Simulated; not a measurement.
## La₂C₃: a ladder of calculations

Cell of run 1: a Materials Project structure (computed, not necessarily an observed phase).

Space group I-43d (No. 220); a = 8.8263 Å.

```
site  Wyckoff  site symmetry       x       y       z
  La      16c            .3.  0.3022  0.3022  0.3022
   C      24d            2..  0.0000  0.7500  0.0501
```

One atom of each set is listed; the run and its k-mesh use a cell of 20 atoms with edges of 7.64, 7.64, 7.64 Å.

All runs are DFT with the program (plane waves and PAW, scalar-relativistic unless spin–orbit coupling is named, Γ-centred meshes, Fermi–Dirac smearing where given) in this cell.

Run 1: PBE, atoms as given; 420 eV, 6×6×6 k-points, smearing 0.05 eV.
Run 2: r2SCAN, atoms as given; 500 eV, 6×6×6 k-points, smearing 0.05 eV.
Run 3: PBE, gradients read without the response of the cores, atoms as given; 420 eV, 6×6×6 k-points, smearing 0.05 eV.

(1) What does each run give, and what moves the gradients most?

Results:

(1) 

```json
{"run": "1", "La V_zz (η)": "-9.38 (0.00)", "C V_zz (η)": "-4.52 (0.13)"}
{"run": "2", "La V_zz (η)": "-9.09 (0.00)", "C V_zz (η)": "-4.64 (0.13)"}
{"run": "3", "La V_zz (η)": "-9.05 (0.00)", "C V_zz (η)": "-4.59 (0.13)"}
```

V_zz in 10²¹ V/m². Against run 1, the gradient tensors on these sites move by at most 0.29 in run 2 (La), 0.34 in run 3 (La). Taken one at a time, the response of the cores moves the tensors on these sites by up to 0.34 (largest principal value of the change, on La), the functional (r2SCAN with its higher cutoff) by 0.29 (La). Without a gap such differences can lie within the error of the k-mesh, so this order isn't firm.

Without spin–orbit coupling (the program notes it for La) the gradients can shift by some per cent, and by up to a factor of two, as the program warns. In runs 1, 2, 3 there is no gap above 0.1 eV, so the gradients can move by 10 % or more with the k-mesh. In runs 1, 3 the atoms aren't at the calculated equilibrium (largest force 0.28, 0.28 eV/Å).

Cost: 3 timed runs behind this (inputs of 20 atoms) took 75 s to 2.4 min of wall time each, on one thread of Arm Neoverse V2. Launch command: `dft run input.yaml --threads 1 --pin off --max-ram 2560MiB --backend cpu --events-out ev --progress --plain --runs-dir out`. The hosts were shared, and the program was a development build.
